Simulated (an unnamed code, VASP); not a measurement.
One calculation of Li, two programs

INCAR

```
SYSTEM = Li
PREC = Accurate
ENCUT = 520
EDIFF = 1E-8
ISMEAR = -1
SIGMA = 0.05
LREAL = .False.
LASPH = .True.
NELM = 100
ALGO = Normal
ISIF = 2
LWAVE = .False.
LCHARG = .False.
GGA = PE
LEFG = .True.
NBANDS = 8
```

File KPOINTS:

```
Automatic mesh
0
Gamma
  16 16 16
  0 0 0
```

Contents of POSCAR:

```
Li
1.0
    0.0000000000      2.1834949234      2.1834949234
    2.1834949234      0.0000000000      2.1834949234
    2.1834949234      2.1834949234      0.0000000000
Li
1
Direct
    0.0000000000      0.0000000000      0.0000000000
```

Input for the unnamed code:

```yaml
crystal:
  lattice:
    - [0.0, 2.1834949234, 2.1834949234]
    - [2.1834949234, 0.0, 2.1834949234]
    - [2.1834949234, 2.1834949234, 0.0]
  atoms:
    - { symbol: Li, position: [0.0, 0.0, 0.0] }
kpoints:
  mp_grid: { grid: [16, 16, 16] }
scf:
  occupations: { method: fermi_dirac, width: 0.05 }
hamiltonian:
  xc: pbe
  pseudopotentials: { kind: paw }
output:
  forces: true
  stress: true
  eigenvalues: true
  efg: { contact_densities: true }
  write_density: true
  write_potential: true
  elf: true
  volumetric_format: npy
```

Change from the starting cell: volume scaled by 0.975, PAW files.

Alike in both runs: task electric field gradients; functional PBE; k mesh 16 × 16 × 16; occupations fermi-dirac, width 0.05 eV; no spin polarisation.

|  | VASP | unnamed code |
| --- | --- | --- |
| version | VASP 6.6.1 | unnamed code |
| potentials or method | VASP PAW PBE potentials, release 64 (Li_sv) | PAW with the unnamed code's default frozen-core files, scalar-relativistic |
| plane-wave cutoff (eV) | 520 | 420 |
| valence electrons in the cell | 3 | 3 |

|  | VASP | unnamed code | unnamed code less VASP |
| --- | --- | --- | --- |
| Vzz of the field gradient on the site that differs most (V/Å²) | 0.0 | 0.0 | 0.00 |

Time and hardware:

|  | unnamed code | VASP |
| --- | --- | --- |
| wall time | 1.6 s | not given |
| run on | 1 thread | 1 core |
| processor | AMD EPYC 7B13 (Zen 3) | Intel Xeon 6975P-C (Granite Rapids) |
| launch command | `dft run input.yaml --threads 1 --pin off --max-ram 2048MiB --backend cpu --events-out ev --progress --plain --runs-dir out` | `mpirun -np 1 vasp_std > vasp.out` |

Each time is that of a single run on a shared host, so it is rough. A run may also have computed things that aren't shown. The unnamed code was a development build.
